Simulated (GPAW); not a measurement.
# AgCl (Chlorargyrite) (Fm-3m) in GPAW: settings compared

The runs below take AgCl (Chlorargyrite) through equation of state, single point, with PBE, TB-mBJ.

Everything below comes from runs of GPAW 26.7.0. Logs are shortened: lines on timing, memory, paths and dates and some standing lists are left out, and cuts for length are marked. The log counts tension as positive stress, the text compression.

**Experimental background.**

A printed reference work, data compilation reports, for a bulk crystal of AgCl: band gap 3.249 eV (indirect).

The runs below are set against these values where they give the same quantity.

## 1. Starting point

It takes space group Fm-3m (No. 225, cubic). The conventional cell has a = 5.470 Å, b = 5.470 Å, c = 5.470 Å, α = 90.00°, β = 90.00°, γ = 90.00°. Around Ag (site symmetry m-3m) lie 6 Cl at 2.73 Å. Cl (site symmetry m-3m) is surrounded by 6 Ag at 2.73 Å.

## 2. Equation of state, PBE

run.py reads:

```python
from ase import Atoms
from ase.eos import EquationOfState
from ase.io import Trajectory
from ase.units import GPa
from gpaw import GPAW, PW

atoms = Atoms(['Ag', 'Cl'],
              cell=[[0.0, 2.735, 2.735],
                    [2.735, 0.0, 2.735],
                    [2.735, 2.735, 0.0]],
              scaled_positions=[[0.0, 0.0, 0.0],
                                [0.5, 0.5, 0.5]],
              pbc=True)

traj = Trajectory('eos.traj', 'w')
volumes, energies = [], []
for x in [0.94, 0.96, 0.98, 1.0, 1.02, 1.04, 1.06]:
    a = atoms.copy()
    a.set_cell(atoms.cell * x**(1 / 3), scale_atoms=True)
    calc = GPAW(mode=PW(600),
                xc='PBE',
                kpts={'size': (8, 8, 8), 'gamma': True},
                occupations={'name': 'fermi-dirac', 'width': 0.05},
                nbands=23,
                convergence={'density': 1e-05, 'energy': 1e-05},
                maxiter=150,
                txt=f'eos-{x:.2f}.txt')
    a.calc = calc
    energies.append(a.get_potential_energy(force_consistent=True))
    volumes.append(a.get_volume())
    p = -a.get_stress()[:3].mean() / GPa
    calc.write(f'eos-{x:.2f}.gpw')
    traj.write(a)
    print(f'{x:.2f} {volumes[-1]:10.4f} A^3 {energies[-1]:14.6f} eV {p:9.3f} GPa', flush=True)

v0, e0, B = EquationOfState(volumes, energies, eos='birchmurnaghan').fit()
print(f'V0 = {v0:.4f} A^3, E0 = {e0:.6f} eV, B0 = {B / GPa:.2f} GPa')
```

Potentials or basis: GPAW PAW data sets (gpaw-data 1.2.1), pw.

The run is started by

```
$ OMP_NUM_THREADS=1 python run.py
```

The log of the run:

```text
__  _  _
 | _ |_)|_||  |
 |__||  | ||/\| - 26.7.0

Input parameters:
  mode=PW(ecut=600.0),
  convergence={'density': 1e-05, 'energy': 1e-05},
  kpts=MonkhorstPack(size=(8, 8, 8), gamma=True),
  maxiter=150,
  nbands=23,
  occupations=Occupations(name='fermi-dirac', width=0.05),
  xc=XC(name='PBE')

Diagonalizing LCAO Hamiltonian
Converting LCAO to pw mode

               Cl

       Ag

Atoms  # Å, Bohr magnetons
|   | symbol |        x |        y |        z |    initial magnetic moments |
|---|--------|----------|----------|----------|-----------------------------|
| 0 |     Ag | 0.000000 | 0.000000 | 0.000000 | ( 0.0000,  0.0000,  0.0000) |
| 1 |     Cl | 2.679168 | 2.679168 | 2.679168 | ( 0.0000,  0.0000,  0.0000) |

Unit cell  # Å
| periodic |        x |        y |        z |  lengths |    angles |
|----------|----------|----------|----------|----------|-----------|
|      yes | 0.000000 | 2.679168 | 2.679168 | 3.788916 | 60.000000 |
|      yes | 2.679168 | 0.000000 | 2.679168 | 3.788916 | 60.000000 |
|      yes | 2.679168 | 2.679168 | 0.000000 | 3.788916 | 60.000000 |

Number of symmetries: 48
Symmetry operations  # r_c * U_cc + t_c -> r_c
|    | kind |            matrix            |
|----|------|------------------------------|
|  0 |  σ   |  1, 0, 0,  1, 0,-1,  1,-1, 0 |
|  1 |  C2  |  1, 0, 0,  1,-1, 0,  1, 0,-1 |
|  2 |  E   |  1, 0, 0,  0, 1, 0,  0, 0, 1 |
|  3 |  σ   |  1, 0, 0,  0, 0, 1,  0, 1, 0 |
|  4 |  C4  |  1, 0,-1,  1, 0, 0,  1,-1, 0 |
|  5 |  S6  |  1, 0,-1,  1,-1, 0,  1, 0, 0 |
|  6 |  σ   |  1, 0,-1,  0, 1,-1,  0, 0,-1 |
|  7 |  C3  |  1, 0,-1,  0, 0,-1,  0, 1,-1 |
|  8 |  S6  |  1,-1, 0,  1, 0, 0,  1, 0,-1 |
|  9 |  C4  |  1,-1, 0,  1, 0,-1,  1, 0, 0 |
| 10 |  C3  |  1,-1, 0,  0,-1, 1,  0,-1, 0 |
| 11 |  σ   |  1,-1, 0,  0,-1, 0,  0,-1, 1 |
| 12 |  σ   |  0, 1, 0,  1, 0, 0,  0, 0, 1 |
| 13 |  C4  |  0, 1, 0,  0, 1,-1, -1, 1, 0 |
| 14 |  C3  |  0, 1, 0,  0, 0, 1,  1, 0, 0 |
| 15 |  S6  |  0, 1, 0, -1, 1, 0,  0, 1,-1 |
| 16 |  C2  |  0, 1,-1,  1, 0,-1,  0, 0,-1 |
| 17 |  σ   |  0, 1,-1,  0, 1, 0, -1, 1, 0 |
| 18 |  S4  |  0, 1,-1,  0, 0,-1,  1, 0,-1 |
| 19 |  C4  |  0, 1,-1, -1, 1, 0,  0, 1, 0 |
| 20 |  C3  |  0, 0, 1,  1, 0, 0,  0, 1, 0 |
| 21 |  σ   |  0, 0, 1,  0, 1, 0,  1, 0, 0 |
| 22 |  S6  |  0, 0, 1,  0,-1, 1, -1, 0, 1 |
| 23 |  C4  |  0, 0, 1, -1, 0, 1,  0,-1, 1 |
| 24 |  S4  |  0, 0,-1,  1, 0,-1,  0, 1,-1 |
| 25 |  C3  |  0, 0,-1,  0, 1,-1,  1, 0,-1 |
| 26 |  C2  |  0, 0,-1,  0,-1, 0, -1, 0, 0 |
| 27 |  S6  |  0, 0,-1, -1, 0, 0,  0,-1, 0 |
| 28 |  S4  |  0,-1, 1,  1,-1, 0,  0,-1, 0 |
| 29 |  C4  |  0,-1, 1,  0, 0, 1, -1, 0, 1 |
| 30 |  C2  |  0,-1, 1,  0,-1, 0,  1,-1, 0 |
| 31 |  σ   |  0,-1, 1, -1, 0, 1,  0, 0, 1 |
| 32 |  C3  |  0,-1, 0,  1,-1, 0,  0,-1, 1 |
| 33 |  S6  |  0,-1, 0,  0, 0,-1, -1, 0, 0 |
| 34 |  S4  |  0,-1, 0,  0,-1, 1,  1,-1, 0 |
| 35 |  C2  |  0,-1, 0, -1, 0, 0,  0, 0,-1 |
| 36 |  C2  | -1, 1, 0,  0, 1, 0,  0, 1,-1 |
| 37 |  S6  | -1, 1, 0,  0, 1,-1,  0, 1, 0 |
| 38 |  S4  | -1, 1, 0, -1, 0, 1, -1, 0, 0 |
| 39 |  C3  | -1, 1, 0, -1, 0, 0, -1, 0, 1 |
| 40 |  S6  | -1, 0, 1,  0, 0, 1,  0,-1, 1 |
| 41 |  C2  | -1, 0, 1,  0,-1, 1,  0, 0, 1 |
| 42 |  C3  | -1, 0, 1, -1, 1, 0, -1, 0, 0 |
| 43 |  S4  | -1, 0, 1, -1, 0, 0, -1, 1, 0 |
| 44 |  C2  | -1, 0, 0,  0, 0,-1,  0,-1, 0 |
| 45 |  i   | -1, 0, 0,  0,-1, 0,  0, 0,-1 |
| 46 |  σ   | -1, 0, 0, -1, 1, 0, -1, 0, 1 |
| 47 |  C2  | -1, 0, 0, -1, 0, 1, -1, 1, 0 |

BZ-sampling:
  Number of BZ points: 512
  Number of IBZ points: 29

  Monkhorst-Pack size: [8, 8, 8]
  Monkhorst-Pack shift: [0.0625, 0.0625, 0.0625]

K-points  # in reciprocal-cell coordinates
|     |                                coordinates |     weight |
|-----|--------------------------------------------|------------|
|   0 | (  0.00000000,   0.00000000,   0.00000000) | 0.00195312 |
|   1 | (  0.12500000,   0.12500000,   0.00000000) | 0.01171875 |
|   2 | (  0.12500000,   0.12500000,   0.12500000) | 0.01562500 |
|   3 | (  0.25000000,   0.12500000,   0.12500000) | 0.02343750 |
|   4 | (  0.25000000,   0.25000000,   0.00000000) | 0.01171875 |
|   5 | (  0.25000000,   0.25000000,   0.12500000) | 0.04687500 |
|   6 | (  0.25000000,   0.25000000,   0.25000000) | 0.01562500 |
|   7 | (  0.37500000,   0.25000000,  -0.37500000) | 0.04687500 |
|   8 | (  0.37500000,   0.25000000,   0.12500000) | 0.04687500 |
|   9 | (  0.37500000,   0.25000000,   0.25000000) | 0.04687500 |
| ... |                                            |            |
|  28 | (  0.50000000,   0.50000000,   0.50000000) | 0.00781250 |

Plane wave coefficients: 1304
Cutoff: 600.0 eV

Spin-components: 1 (collinear spins)
Bands:           23
Projectors:      11
Spin-degeneracy: 2
Datatype:        complex128

Parallelization:
  kpt:    1
  domain: 1
  band:   1

Density:
  Valence electrons: 24.0
  Components: 1
  Grid points: [24 24 24]
  Charge: 0.0  # |e|

Potential:
  Grid points: [24 24 24]

species:
  Ag:
    name:    Silver
    Z:       47.0
    valence: 17
    core:    30
    charge:  0.0  # [|e|]
    compensation charges:
      type: gauss
      rc: 0.40  # [Å]
      lmax: 2
    cutoffs:
      filter: 2.35  # [Å]
      core: 2.19  # [Å]
    projectors
    | kind |    occ | energy [eV] | rcut [Å] |
    |------|--------|-------------|----------|
    |   5s |  1.000 |      -4.401 |    1.286 |
    |   4p |  6.000 |     -58.577 |    1.328 |
    |   5p |  0.000 |      -0.738 |    1.328 |
    |   4d | 10.000 |      -7.446 |    1.180 |
    |    s |        |      22.811 |    1.286 |
    |    d |        |      19.766 |    1.180 |

    Using partial waves for Ag as LCAO basis

  Cl:
    name:    Chlorine
    Z:       17.0
    valence: 7
    core:    10
    charge:  0.0  # [|e|]
    compensation charges:
      type: gauss
      rc: 0.25  # [Å]
      lmax: 2
    cutoffs:
      filter: 1.40  # [Å]
      core: 1.49  # [Å]
    projectors
    | kind |    occ | energy [eV] | rcut [Å] |
    |------|--------|-------------|----------|
    |   3s |  2.000 |     -20.689 |    0.794 |
    |   3p |  5.000 |      -8.594 |    0.794 |
    |    s |        |       6.523 |    0.794 |
    |    p |        |      18.617 |    0.794 |
    |    d |        |       0.000 |    0.794 |

    Using partial waves for Cl as LCAO basis

Reference energy: -157152.775749  # eV

eigensolver:
  PPCG
  Converge bands: occupied
  niter=2

density mixing:
  MSR1-Mixer
  Pratt-step length: 0.05
  Maximum mixing coefficient: 0.75
  Old densities: 10
  SVD Regularization: 0.005
  Good broyden scale: 1.0
  Trust region scale: 1.0
  Backstep threshold: 4.0
  History deletion threshold: 6.0
  Fourier metric: weight=20.0, sigma=0.015

occupation numbers:
  Fermi-Dirac:
    width: 0.0500  # eV

poisson solver:
  ecut: 4800.0  # eV

xc functional:
  name: PBE with 2 nearest neighbor stencil

convergence criteria:
- Maximum integral of absolute [dens]ity change: 1e-05 electrons / valence electron
- Maximum [total energy] change in last 3 cyles: 1e-05 eV / valence electron
- Maximum integral of absolute [eigenst]ate change: 4e-08 eV^2 / valence electron
maximum number of iterations: 150

SCF iterations
|iter     | |      energy | eigst |  dens |
|---------|-|-------------|-------|-------|
|iter:   1| |   -5.515981 | -0.44 |       |
|iter:   2| |   -5.488057 | -2.29 | -1.55 |
|iter:   3| |   -5.372117 | -2.41 | -1.59 |
|iter:   4| |   -5.371318 | -3.95 | -2.09 |
|iter:   5| |   -5.371177 | -4.49 | -2.52 |
|iter:   6| |   -5.371208c| -5.59 | -3.09 |
|iter:   7| |   -5.371212c| -7.04 | -3.79 |
|iter:   8| |   -5.371212c| -8.36c| -4.61 |
|iter:   9| |   -5.371212c| -9.11c| -5.47c|

Converged in 9 steps
Energy contributions relative to reference atoms: (reference = -157152.775749)

Energy contributions:
  Kinetic:          16.827288
  Coulomb:         -15.123215
  Zero:              0.051948
  External:          0.000000
  Xc:               -7.127233
  Entropy:          -0.000003
  Spinorbit:         0.000000
  ----------------------------
  Free energy:      -5.371214
  Extrapolated:     -5.371212

dipole moment: (-16.346201, -16.346201, -16.346201)  # |e|*Ang

Fermi level: 5.967
Eigenvalues  # (at kpt = [0.000, 0.000, 0.000])
| band index |      eig [eV] | occ [0-2] |
|------------|---------------|-----------|
|          0 |       -48.174 |     2.000 |
|        ... |               |           |
|          4 |         2.533 |     2.000 |
|          5 |         2.533 |     2.000 |
|          6 |         2.533 |     2.000 |
|          7 |         2.583 |     2.000 |
|          8 |         2.583 |     2.000 |
|          9 |         2.657 |     2.000 |
[... 8 lines left out ...]
|         18 |        19.108 |     0.000 |
|         19 |        19.444 |     0.000 |
|        ... |               |           |
|         22 |        26.542 |     0.000 |

Gap: 0.884 eV
Transition (v -> c):
  (s=0, k=28, n=11, [0.50, 0.50, 0.50]) -> (s=0, k=0, n=12, [0.00, 0.00, 0.00])
Direct/indirect transitions are different
Direct gap: 3.548 eV
Transition at: (s=0, k=2, n=11, [0.12, 0.12, 0.12])

Stress tensor  # eV/Ang^3
|         x |         y |         z |
|-----------|-----------|-----------|
| -0.052813 | -0.000000 | -0.000000 |
| -0.000000 | -0.052813 |  0.000000 |
| -0.000000 |  0.000000 | -0.052813 |

# Writing to eos-0.94.gpw (mode='')
```

Wall time 1.9 min (1 thread of Arm Neoverse V2, shared host); peak memory 0.21 GiB.

Results:

| Quantity | Value |
| --- | --- |
| Equilibrium volume | 22.14 Å³/atom (rough: see the caveat) |
| Bulk modulus | 42 GPa (rough) |

Energy against volume, from the lowest point:
```csv
volume (Å³/atom),energy (meV/atom)
19.231,65.94
19.640,46.26
20.049,30.59
20.458,18.51
20.868,9.60
21.277,3.54
21.686,0.00
```

Caveat: the minimum lies near or beyond the end of the volumes run.

## 3. Single point, TB-mBJ

run.py reads:

```python
from ase import Atoms
from ase.dft.bandgap import bandgap
from ase.io import write
from gpaw import GPAW, PW

atoms = Atoms(['Ag', 'Cl'],
              cell=[[0.0, 2.735, 2.735],
                    [2.735, 0.0, 2.735],
                    [2.735, 2.735, 0.0]],
              scaled_positions=[[0.0, 0.0, 0.0],
                                [0.5, 0.5, 0.5]],
              pbc=True)

calc = GPAW(mode=PW(600),
            xc='TB09',
            kpts={'size': (8, 8, 8), 'gamma': True},
            occupations={'name': 'fermi-dirac', 'width': 0.05},
            nbands=23,
            convergence={'density': 1e-05, 'energy': 1e-05},
            eigensolver='cg',
            maxiter=150,
            txt='gpaw.txt')
atoms.calc = calc
energy = atoms.get_potential_energy()
calc.write('gs.gpw')
write('result.traj', atoms)
print('Fermi level:', round(calc.get_fermi_level(), 4), 'eV')
print(f'Gap: {bandgap(calc)[0]:.4f} eV, direct: {bandgap(calc, direct=True)[0]:.4f} eV')
```

Potentials or basis: GPAW PAW data sets for LDA (gpaw-data 1.2.1), pw.

The run is started by

```
$ OMP_NUM_THREADS=1 python run.py
```

gpaw.txt:

```text
___ ___ ___ _ _ _
 |   |   |_  | | | |
 | | | | | . | | | |
 |__ |  _|___|_____|  26.7.0
 |___|_|

Input parameters:
  convergence: {density: 1e-05,
                energy: 1e-05}
  eigensolver: cg
  kpts: {gamma: True,
         size: (8, 8, 8)}
  maxiter: 150
  mode: {ecut: 600.0,
         name: pw}
  nbands: 23
  occupations: {name: fermi-dirac,
                width: 0.05}
  xc: TB09

System changes: positions, numbers, cell, pbc, initial_charges, initial_magmoms

Initialize ...

species:
  Ag:
    name:    Silver
    Z:       47.0
    valence: 17
    core:    30
    charge:  0.0  # [|e|]
    compensation charges:
      type: gauss
      rc: 0.40  # [Å]
      lmax: 2
    cutoffs:
      filter: 2.35  # [Å]
      core: 2.19  # [Å]
    projectors
    | kind |    occ | energy [eV] | rcut [Å] |
    |------|--------|-------------|----------|
    |   5s |  1.000 |      -4.708 |    1.286 |
    |   4p |  6.000 |     -58.678 |    1.328 |
    |   5p |  0.000 |      -0.844 |    1.328 |
    |   4d | 10.000 |      -7.664 |    1.180 |
    |    s |        |      22.503 |    1.286 |
    |    d |        |      19.547 |    1.180 |

    Using partial waves for Ag as LCAO basis

  Cl:
    name:    Chlorine
    Z:       17.0
    valence: 7
    core:    10
    charge:  0.0  # [|e|]
    compensation charges:
      type: gauss
      rc: 0.25  # [Å]
      lmax: 2
    cutoffs:
      filter: 1.40  # [Å]
      core: 1.49  # [Å]
    projectors
[... 102 lines left out ...]
  Using the TB09 Exchange-Correlation functional
  External potential:
    NoExternalPotential

XC parameters: TB09 with 2 nearest neighbor stencil

Number of atoms: 2
Number of atomic orbitals: 16
Number of bands in calculation: 23
Number of valence electrons: 24
Bands to converge: occupied

... initialized

Initializing position-dependent things.

Density initialized from atomic densities
Creating initial wave functions:
  16 bands from LCAO basis set
  7 bands from random numbers

                Cl

       Ag

Atomic positions and initial magnetic moments

Positions:
   0 Ag     0.000000    0.000000    0.000000    ( 0.0000,  0.0000,  0.0000)
   1 Cl     2.735000    2.735000    2.735000    ( 0.0000,  0.0000,  0.0000)

Unit cell:
           periodic     x           y           z      points  spacing
  1. axis:    yes    0.000000    2.735000    2.735000    24     0.1316
  2. axis:    yes    2.735000    0.000000    2.735000    24     0.1316
  3. axis:    yes    2.735000    2.735000    0.000000    24     0.1316

  Lengths:   3.867874   3.867874   3.867874
  Angles:   60.000000  60.000000  60.000000

Effective grid spacing dv^(1/3) = 0.1436

iter:   1  4626.302895
iter:   2  4643.542669   +2.01  -0.38
iter:   3  4649.088330   +1.45  -0.97
iter:   4  4647.224128   +0.69  -1.34
iter:   5  4647.952368   -0.15  -1.19
iter:   6  4650.595768   -0.17  -1.31
iter:   7  4652.071218   -0.58  -1.58
iter:   8 -336739.104352   +8.45  -1.71
iter:   9 58437.293696  +10.60  -1.63
iter:  10 -3073677.174253  +10.22  -1.55
[... 52 further cycles ...]
iter:  63  4657.840949   -7.72c -5.43c
iter:  64  4657.839999   -8.14c -5.35c
iter:  65  4657.839664   -8.79c -5.28c
iter:  66  4657.840626   -8.06c -5.20c
iter:  67  4657.843497   -7.24  -5.03c
iter:  68  4657.839305   -6.61  -5.62c
iter:  69  4657.840226   -6.98  -5.54c
iter:  70  4657.839672   -7.56c -5.46c
iter:  71  4657.839810   -8.18c -5.39c
iter:  72  4657.839717c  -8.61c -5.31c

Converged after 72 iterations.

Dipole moment: (-0.000000, -0.000000, 0.000000) |e|*Ang

Energy contributions relative to reference atoms: (reference = -156983.661887)

Kinetic:        +70.902567
Potential:      -60.220461
External:        +0.000000
XC:            +4648.079596
Entropy (-ST):   -0.000000
Local:           -0.921985
SIC:             +0.000000
--------------------------
Free energy:   +4657.839717
Extrapolated:  +4657.839717

Showing only first 2 kpts
 Kpt  Band  Eigenvalues  Occupancy
  0    10      3.31032    2.00000
  0    11      3.31032    2.00000
  0    12      8.14717    0.00000
  0    13     16.38807    0.00000

  1    10      3.54643    2.00000
  1    11      3.99354    2.00000
  1    12      8.92099    0.00000
  1    13     15.70359    0.00000

Fermi level: 6.73665

Gap: 2.841 eV
Transition (v -> c):
  (s=0, k=28, n=11, [0.50, 0.50, 0.50]) -> (s=0, k=0, n=12, [0.00, 0.00, 0.00])
Direct/indirect transitions are different
Direct gap: 4.837 eV
Transition at: (s=0, k=0, n=11, [0.00, 0.00, 0.00])
Writing to gs.gpw (mode='')
```

Run time: 2.1 min. Hardware: 1 thread of Arm Neoverse V2, shared host; peak memory 0.29 GiB.

Results:

* Band gap on the k mesh: 2.84 eV, indirect (least direct gap 4.84 eV)

Caveat: a model potential gives levels but no total energy; the PAW data sets were made with another functional, which shifts forces and pressure a little.

## 4. Against experiment

Step 3. Against the measured gap of AgCl, 3.249 eV (indirect; a printed reference work, data compilation), the calculated 2.84 eV is off by -0.41 eV. Spin-orbit coupling on Ag is left out. The value is that of TB-mBJ on a finite k mesh, which can miss the band edges, without temperature or zero-point motion.
